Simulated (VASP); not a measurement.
# SnS (Pnma) in VASP: further runs, part 2 of 2

VASP 6.6.1. The steps go on from the part before.

## Step 3: Band structure, PBE, spin-orbit coupling, no magnetisation

INCAR

```
SYSTEM = SnS
PREC = Accurate
ENCUT = 520
EDIFF = 1E-7
ISMEAR = 0
SIGMA = 0.03
LREAL = .FALSE.
LASPH = .TRUE.
NELM = 80
ALGO = Fast
ISIF = 2
LWAVE = .FALSE.
LCHARG = .FALSE.
LNONCOLLINEAR = .TRUE.
MAGMOM = 0 0 0 0 0 0 0 0 0 0 0 0 0 0 0 0 0 0 0 0 0 0 0 0
LORBIT = 11
LSORBIT = .TRUE.
GGA_COMPAT = .FALSE.
GGA = PE
KPAR = 2
```

KPOINTS

```
regular mesh
0
G
  2 6 6
  0 0 0
```

POSCAR

```
SnS                                     
1.0
   11.1022381053      0.0000000000      0.0000000000
    0.0000000000      3.9856084138     -0.0000000000
    0.0000000000      0.0000000000      4.2298611247
  Sn              S             
     4     4
Direct
     0.1185162781974909    0.2500000000000000    0.1099914101621251
     0.3814837218025092    0.7500000000000000    0.6099914101621250
     0.6185162781974910    0.2500000000000000    0.3900085898378749
     0.8814837218025090    0.7500000000000000    0.8900085898378750
     0.8532534565978834    0.2500000000000000    0.4743738979948287
     0.6467465434021166    0.7500000000000000    0.9743738979948288
     0.3532534565978835    0.2500000000000000    0.0256261020051713
     0.1467465434021167    0.7500000000000000    0.5256261020051712
```

KPOINTS_OPT is that of step 2.

Potentials or basis: VASP PAW PBE potentials, release 64 (Sn_d, S).

On the command line:

```console
> cat potpaw_PBE.64/Sn_d/POTCAR potpaw_PBE.64/S/POTCAR > POTCAR
> mpirun -np 2 vasp_ncl > vasp.out
```

OUTCAR:

```text
SYSTEM = SnS
   PREC = Accurate
   ENCUT = 520
   EDIFF = 1E-7
   ISMEAR = 0
   LREAL = .FALSE.
   LASPH = .TRUE.
   NELM = 80
   ISIF = 2
   LNONCOLLINEAR = .TRUE.
   LORBIT = 11
   LSORBIT = .TRUE.
   GGA = PE

 ion  position               nearest neighbor table
   1  0.119  0.250  0.110-   7 2.63   8 2.68   8 2.68   8 3.19   8 3.19   4 3.43   4 3.43
   2  0.381  0.750  0.610-   8 2.63   7 2.68   7 2.68   7 3.19   7 3.19   3 3.43   3 3.43
   3  0.619  0.250  0.390-   5 2.63   6 2.68   6 2.68   6 3.19   6 3.19   2 3.43   2 3.43
   4  0.881  0.750  0.890-   6 2.63   5 2.68   5 2.68   5 3.19   5 3.19   1 3.43   1 3.43
   5  0.853  0.250  0.474-   3 2.63   4 2.68   4 2.68   4 3.19   4 3.19
   6  0.647  0.750  0.974-   4 2.63   3 2.68   3 2.68   3 3.19   3 3.19
   7  0.353  0.250  0.026-   1 2.63   2 2.68   2 2.68   2 3.19   2 3.19
   8  0.147  0.750  0.526-   2 2.63   1 2.68   1 2.68   1 3.19   1 3.19

  LATTYP: Found a simple orthorhombic cell.
 ALAT       =     3.9856084138
 B/A-ratio  =     1.0612836700
 C/A-ratio  =     2.7855817613

  Lattice vectors:

 A1 = (   0.0000000000,   3.9856084138,   0.0000000000)
 A2 = (   0.0000000000,   0.0000000000,   4.2298611247)
 A3 = (  11.1022381053,   0.0000000000,   0.0000000000)

Analysis of symmetry for initial positions (statically):
=====================================================================
 Subroutine PRICEL returns:
[... 2692 lines left out ...]
     0.0000000     0.0000000     0.0000000     0.0000000     0.0000000     0.0000000     0.0000000
     0.0000000     0.0000000     0.0000000     0.0000000     0.0000000     0.0000000     0.0000000
     0.0000000     0.0000000     0.0000000     0.0000000     0.0000000     0.0000000     0.0000000
     0.0000000     0.0000000     0.0000000     0.0000000     0.0000000     0.0000000     0.0000000

 total charge

# of ion       s       p       d       tot
------------------------------------------
    1        1.346   0.747  10.012  12.105
    2        1.346   0.747  10.012  12.105
    3        1.346   0.747  10.012  12.105
    4        1.346   0.747  10.012  12.105
    5        1.354   2.348   0.000   3.702
    6        1.354   2.348   0.000   3.702
    7        1.354   2.348   0.000   3.702
    8        1.354   2.348   0.000   3.702
--------------------------------------------------
tot         10.800  12.380  40.049  63.230

 magnetization (x)

# of ion       s       p       d       tot
------------------------------------------
    1        0.000   0.000   0.000   0.000
    2        0.000   0.000   0.000   0.000
    3        0.000   0.000   0.000   0.000
    4        0.000   0.000   0.000   0.000
    5        0.000   0.000   0.000   0.000
    6        0.000   0.000   0.000   0.000
    7        0.000   0.000   0.000   0.000
    8        0.000   0.000   0.000   0.000
--------------------------------------------------
tot          0.000   0.000   0.000   0.000

 magnetization (y)

# of ion       s       p       d       tot
------------------------------------------
    1        0.000   0.000   0.000   0.000
    2       -0.000  -0.000  -0.000  -0.000
    3       -0.000  -0.000  -0.000  -0.000
    4        0.000   0.000   0.000   0.000
    5       -0.000   0.000   0.000   0.000
    6        0.000  -0.000   0.000  -0.000
    7        0.000  -0.000   0.000  -0.000
    8       -0.000   0.000   0.000   0.000
--------------------------------------------------
tot          0.000   0.000   0.000   0.000

 magnetization (z)

# of ion       s       p       d       tot
------------------------------------------
    1        0.000   0.000   0.000   0.000
    2        0.000   0.000   0.000   0.000
    3        0.000   0.000   0.000   0.000
    4        0.000   0.000   0.000   0.000
    5        0.000   0.000   0.000   0.000
    6        0.000   0.000   0.000   0.000
    7        0.000   0.000   0.000   0.000
    8        0.000   0.000   0.000   0.000
--------------------------------------------------
tot          0.000   0.000   0.000   0.000
```

stdout:

```text
POSCAR found type information on POSCAR SnS
 POSCAR found :  2 types and       8 ions
 scaLAPACK will be used
 LDA part: xc-table for (Slater+PW92), standard interpolation
 POSCAR, INCAR and KPOINTS ok, starting setup
 FFT: planning ... GRIDC
 FFT: planning ... GRID_SOFT
 FFT: planning ... GRID
 WAVECAR not read
 entering main loop
WARNING in EDDRMM: call to ZHEGV failed, returncode =   6  3     93
WARNING in EDDRMM: call to ZHEGV failed, returncode =   8  4     85
WARNING in EDDRMM: call to ZHEGV failed, returncode =   8  4     87
WARNING in EDDRMM: call to ZHEGV failed, returncode =   8  4     89
 Start KPOINTS_OPT (optional k-point list driver)
k-point batch [1-32\318]
k-point batch [33-64\318]
k-point batch [65-96\318]
k-point batch [97-128\318]
k-point batch [129-160\318]
k-point batch [161-192\318]
k-point batch [193-224\318]
k-point batch [225-256\318]
k-point batch [257-288\318]
k-point batch [289-318\318]
```

Run time: 52 min. Hardware: 2 MPI ranks of AMD EPYC 9R14 (Zen 4), shared host; peak memory 1.5 GiB.

What came out:

* Free energy: -35.4540 eV
* Pressure: 3.2 GPa
* Largest force: 0.049 eV/Å
* Valence electrons inside the program's atomic spheres: Sn 12.11; S 3.70

Forces on the atoms (eV/Å):
```
Sn  -0.041  0.000 -0.027
Sn   0.041  0.000 -0.027
Sn  -0.041  0.000  0.027
Sn   0.041  0.000  0.027
S    0.013  0.000 -0.010
S   -0.013  0.000 -0.010
S    0.013  0.000  0.010
S   -0.013  0.000  0.010
```

Stress tensor (GPa, compression positive):
```
3.30 0.00 0.00
0.00 3.22 0.00
0.00 0.00 3.21
```

## Step 4: Band structure, TB-mBJ

POSCAR is that of step 3.

INCAR.step1

```
SYSTEM = SnS
PREC = Accurate
ENCUT = 520
EDIFF = 1E-5
ISMEAR = 0
SIGMA = 0.03
LREAL = .FALSE.
LASPH = .TRUE.
NELM = 80
ALGO = Normal
ISIF = 2
LWAVE = .TRUE.
LCHARG = .FALSE.
KPAR = 2
GGA = PE
```

INCAR.step2

```
SYSTEM = SnS
PREC = Accurate
ENCUT = 520
EDIFF = 1E-7
ISMEAR = 0
SIGMA = 0.03
LREAL = .FALSE.
LASPH = .TRUE.
NELM = 80
ALGO = Normal
ISIF = 2
LWAVE = .FALSE.
LCHARG = .FALSE.
METAGGA = MBJ
KPAR = 2
ISTART = 1
```

KPOINTS

```
regular mesh
0
G
  4 8 6
  0 0 0
```

KPOINTS_OPT is that of step 3.

On the command line:

```console
> cat potpaw_PBE.64/Sn_d/POTCAR potpaw_PBE.64/S/POTCAR > POTCAR
> cp INCAR.step1 INCAR
> mpirun -np 2 vasp_std > vasp.out
> cp INCAR.step2 INCAR
> mpirun -np 2 vasp_std > vasp.out
```

Run time: 34 min. Hardware: 2 MPI ranks of AMD EPYC 9R14 (Zen 4), shared host; peak memory 0.78 GiB.

Results (log left out):

```yaml
Band_gap_on_the_k_mesh: 1.06 eV, indirect (least direct gap 1.54 eV)
Band_gap_along_the_path: 0.93 eV, indirect (least direct gap 1.13 eV)
```

Levels at the corners of the path, in eV from the valence-band top:
| point | band 38 | band 39 | band 40 | band 41 | band 42 | band 43 |
| --- | --- | --- | --- | --- | --- | --- |
| Γ | -1.50 | -1.14 | -0.96 | 0.97 | 3.32 | 3.34 |
| X | -1.13 | -1.00 | -1.00 | 1.38 | 1.38 | 1.88 |
| X | -1.13 | -1.00 | -1.00 | 1.38 | 1.38 | 1.88 |
| S | -2.79 | -1.87 | -1.87 | 2.88 | 2.88 | 3.04 |
| S | -2.79 | -1.87 | -1.87 | 2.88 | 2.88 | 3.04 |
| Y | -1.10 | -0.12 | -0.12 | 1.66 | 1.66 | 1.99 |
| Y | -1.10 | -0.12 | -0.12 | 1.66 | 1.66 | 1.99 |
| Γ | -1.50 | -1.14 | -0.96 | 0.97 | 3.32 | 3.34 |
| Γ | -1.50 | -1.14 | -0.96 | 0.97 | 3.32 | 3.34 |
| Z | -2.71 | -1.01 | -1.01 | 2.79 | 2.79 | 3.09 |
| Z | -2.71 | -1.01 | -1.01 | 2.79 | 2.79 | 3.09 |
| U | -1.15 | -1.15 | -1.15 | 1.77 | 1.77 | 1.77 |
| U | -1.15 | -1.15 | -1.15 | 1.77 | 1.77 | 1.77 |
| R | -2.08 | -2.08 | -2.08 | 2.73 | 2.73 | 2.73 |
| R | -2.08 | -2.08 | -2.08 | 2.73 | 2.73 | 2.73 |
| T | -0.98 | -0.10 | -0.10 | 1.56 | 1.56 | 2.03 |
| T | -0.98 | -0.10 | -0.10 | 1.56 | 1.56 | 2.03 |
| Z | -2.71 | -1.01 | -1.01 | 2.79 | 2.79 | 3.09 |
| Y | -1.10 | -0.12 | -0.12 | 1.66 | 1.66 | 1.99 |
| T | -0.98 | -0.10 | -0.10 | 1.56 | 1.56 | 2.03 |
| U | -1.15 | -1.15 | -1.15 | 1.77 | 1.77 | 1.77 |
| X | -1.13 | -1.00 | -1.00 | 1.38 | 1.38 | 1.88 |
| S | -2.79 | -1.87 | -1.87 | 2.88 | 2.88 | 3.04 |
| R | -2.08 | -2.08 | -2.08 | 2.73 | 2.73 | 2.73 |

Caveat: the PAW data sets were made with another functional, which shifts forces and pressure a little; spin-orbit coupling is left out, which moves the levels of the heavy elements; the mesh misses the band edges, which the band path finds closer together.

## Step 5: The runs side by side

```csv
level,spin,k mesh,further INCAR settings,gap on the mesh (eV),pressure (GPa),largest force (eV/Å)
r2SCAN,off,4 × 8 × 6,ALGO = Normal; EDIFF = 1e-07,0.87,2.0,0.17
PBE,"SOC, no magnetisation",2 × 6 × 6,ALGO = Fast; EDIFF = 1e-07,-,3.2,0.05
TB-mBJ,off,4 × 8 × 6,ALGO = Normal; EDIFF = 1e-07,1.06,-,-
```

Alike in all rows: task band structure; potentials or basis VASP PAW PBE potentials, release 64 (Sn_d, S); cell as given; cutoff (eV) 520; smearing gaussian 0.03 eV.

Caveats: the PAW data sets were made with another functional, which shifts forces and pressure a little (some runs); spin-orbit coupling is left out, which moves the levels of the heavy elements (some runs); the mesh misses the band edges, which the band path finds closer together (some runs).

Absolute energies hang on the potentials; compare differences alone.

## Step 6: Against experiment

Step 2. A measured gap of SnS is 1.16 eV (indirect; 20 K; “Linear dichroism of the optical properties of SnS and SnSe van der Waals crystals”, 2024, arxiv:2409.17412); the calculated 0.77 eV misses it by -0.39 eV. 2 values of this kind are on record (1.09 to 1.16 eV); this one was drawn at random. Spin-orbit coupling on Sn is left out. The value is that of r2SCAN, without temperature or zero-point motion.

Step 4. Against the measured gap of SnS, 1.16 eV (indirect; 20 K; “Linear dichroism of the optical properties of SnS and SnSe van der Waals crystals”, 2024, arxiv:2409.17412), the calculated 0.93 eV is off by -0.23 eV. 2 values of this kind are on record (1.09 to 1.16 eV); this one was drawn at random. Spin-orbit coupling on Sn is left out. The value is that of TB-mBJ, without temperature or zero-point motion.
